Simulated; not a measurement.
# Al3Cu: the effect of functional

The system is Al3Cu.

```
CELL_PARAMETERS angstrom
2.77841 0.00000 0.00000
0.00000 2.77841 0.00000
0.00000 0.00000 7.51340
ATOMIC_POSITIONS crystal
Cu 0.00000 0.00000 0.00000
Al 0.50000 0.50000 0.77388
Al 0.50000 0.50000 0.22612
Al 0.00000 0.00000 0.50000
```

The cell comes from a database or a generator and needn't be the stable form of this composition.

Alike in all runs:

- Program: an electronic-structure code
- Task: band structure
- Potentials or basis: all-electron LAPW, scalar-relativistic
- Basis error allowed: 0.002 eV/atom
- k mesh: 10 × 10 × 4
- Occupations: fermi-dirac, width 0.05 eV
- Spin: no spin polarisation

**Question.** One run gave: pressure -2.0 GPa; largest force 0.32 eV/Å. Which functional did it use?
A. LDA
B. PBEsol
C. r2SCAN

**Answer.** A.

| functional | cutoff | pressure (GPa) | largest force (eV/Å) |
| --- | --- | --- | --- |
| PBEsol | 223 eV | 1.0 | 0.21 |
| LDA | 224 eV | -2.0 | 0.32 |
| r2SCAN | 223 eV | 0.7 | 0.15 |

Not every run made on this cell is shown here.

Wall times with 4 atoms in the input: LDA band structure, 14 s; PBEsol band structure, 15 s; r2SCAN band structure, 16 s. They ran on 2 threads of Arm Neoverse V2. The times give a sense of scale, and aren't a controlled comparison. The hosts were shared, so the times are rough. The program was a development build.
